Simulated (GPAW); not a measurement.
Here is a GPAW 26.7.0 calculation.

run.py

```python
from ase import Atoms
from ase.filters import FrechetCellFilter
from ase.io import write
from ase.optimize import BFGS
from gpaw import GPAW, PW, setup_paths

setup_paths.insert(0, '.')

atoms = Atoms(['Au', 'Ti'],
              cell=[[2.9864759274, 0.0, 0.0],
                    [-1.4932379637, 2.5863640209, 0.0],
                    [0.0, 0.0, 4.554018]],
              scaled_positions=[[0.3333333333, 0.6666666667, 0.5],
                                [0.0, 0.0, 0.0]],
              pbc=True)

calc = GPAW(mode=PW(600),
            xc='PBEsol',
            kpts={'size': (9, 9, 5), 'gamma': True},
            occupations={'name': 'fermi-dirac', 'width': 0.05},
            nbands=24,
            convergence={'density': 1e-05, 'forces': 0.0001},
            maxiter=150,
            txt='gpaw.txt')
atoms.calc = calc
opt = BFGS(FrechetCellFilter(atoms), trajectory='relax.traj', logfile='-')
done = opt.run(fmax=0.02, steps=60)
calc.write('gs.gpw')
write('result.traj', atoms)
print('Converged:', done)
print('Cell:', atoms.cell.cellpar().round(4))
print('Volume:', round(atoms.get_volume(), 4))
print(atoms.get_scaled_positions().round(5))
```

Potentials or basis: PAW data sets generated in the run's folder for this functional, pw.

Run with:

```bash
$ gpaw-setup -f PBEsol Au Ti
$ OMP_NUM_THREADS=1 python run.py
```

Task: Estimate the relaxed volume.

Result: 16.65 Å³/atom.

Task: Predict the band gap on the k mesh.

Result: None (metal or under the smearing width).

Task: Predict the space group after relaxing (to 0.05 Å).

Result: P-6m2 (No. 187).

Task: Predict the relaxed cell.

Result: a = 2.898 Å, b = 2.898 Å, c = 4.576 Å, α = 90.00°, β = 90.00°, γ = 120.00°.

The path:
```
step  energy change (eV)  largest force (eV/Å)  pressure (GPa)  volume (Å³)
   1              0.0000                0.0000           -6.42        35.18
   2             -0.0165                0.0000           -4.54        34.65
   3             -0.0293                0.0000            0.32        33.46
   4             -0.0298                0.0000            0.01        33.52
   5             -0.0312                0.0000           -0.55        33.61
   6             -0.0328                0.0000           -0.95        33.61
   7             -0.0336                0.0000           -0.73        33.48
   8             -0.0336                0.0000           -0.22        33.34
   9             -0.0335                0.0000           -0.01        33.30
```

Caveat: with these Cu and Au data sets, volumes or pressures lay over 1.5 % or 2 GPa off other programs in two to four cells of ten; the real-space grid changes only in steps as the cell moves. The run has no spin-orbit coupling, so splittings on Au are missing.

Timing: the PBEsol cell relaxation behind this (2 atoms in its input) took 2.4 min (wall time) on one thread of Arm Neoverse V2. The host was shared, so the time is rough.
